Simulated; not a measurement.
Method: DFT PBE, scalar-relativistic, plane waves, PAW. All cells share a 420 eV cutoff and Γ-centred k meshes spaced at most about 0.3 Å⁻¹ (about 0.25 or finer for metals, 2π included). No spin polarisation.

These are static total energies at zero pressure.

Compare these two cells of Si2W, each relaxed at this level.

A.

```
Si W
1.0
     4.61400    0.00000    0.00000
    -2.30700    3.99584    0.00000
     0.00000    0.00000    6.64635
Si W
6 3
Direct
  0.83634 0.67268 0.50000
  0.16366 0.83634 0.83333
  0.67268 0.83634 0.16667
  0.16366 0.32732 0.50000
  0.83634 0.16366 0.83333
  0.32732 0.16366 0.16667
  0.00000 0.50000 0.16667
  0.50000 0.50000 0.83333
  0.50000 0.00000 0.50000
```

B.

```
Si W
1.0
     7.01558    0.00000    0.00000
    -3.50779    6.07567    0.00000
     0.00000    0.00000    3.13737
Si W
6 3
Direct
  0.27693 0.00000 0.00000
  0.72307 0.72307 0.00000
  0.00000 0.27693 0.00000
  0.62919 0.00000 0.50000
  0.37081 0.37081 0.50000
  0.00000 0.62919 0.50000
  0.33333 0.66667 0.00000
  0.66667 0.33333 0.00000
  0.00000 0.00000 0.50000
```

Task: Which is lower in energy, and by how much?

Result: A is lower, by 0.39 eV/atom. A has space group P6_222 (No. 180), 13.6 Å³/atom and a gap of 0.01 eV on its mesh; B has the Fe2P type, space group P-62m (No. 189), 14.9 Å³/atom and no gap. Counting Si atoms around W (those within 1.25 times the shortest such distance or 1.15 times the sum of covalent radii), A has W 10 and B has W 9. The denser one is the lower, and pressure would at first widen the difference. In A, Si is surrounded by 5 Si at 2.57–2.69 Å, 5 W at 2.59–2.69 Å and 4 Si at 3.17–3.23 Å; W has 10 Si at 2.59–2.69 Å and 4 W at 3.20 Å. In B, Si on its first site has 4 W at 2.50–2.56 Å and 6 Si at 2.82–2.93 Å; around Si on its second site lie 5 W at 2.60–2.72 Å, 6 Si at 2.82–2.93 Å and 2 Si at 3.14 Å; W on a site of symmetry -6 is surrounded by 3 Si at 2.56 Å, 6 Si at 2.72 Å and 2 W at 3.14 Å; 1 more site not described. Origin: A, reached from a Materials Project cell, among other starts; B, invented. Shaken at random and relaxed again, A came back. The lowest form computed isn't among them: it has space group I4/mmm (No. 139), 13.7 Å³/atom, is reached from a cell as deposited in COD and lies 68 meV/atom below the best shown. Checks on A: no imaginary mode at Γ (other wave vectors untested).

These runs have no spin–orbit coupling, which can matter for W. Cells without such a test can be saddle points. Some structure types and database cells were kept out of the candidates from the start, so a known form may be missing.
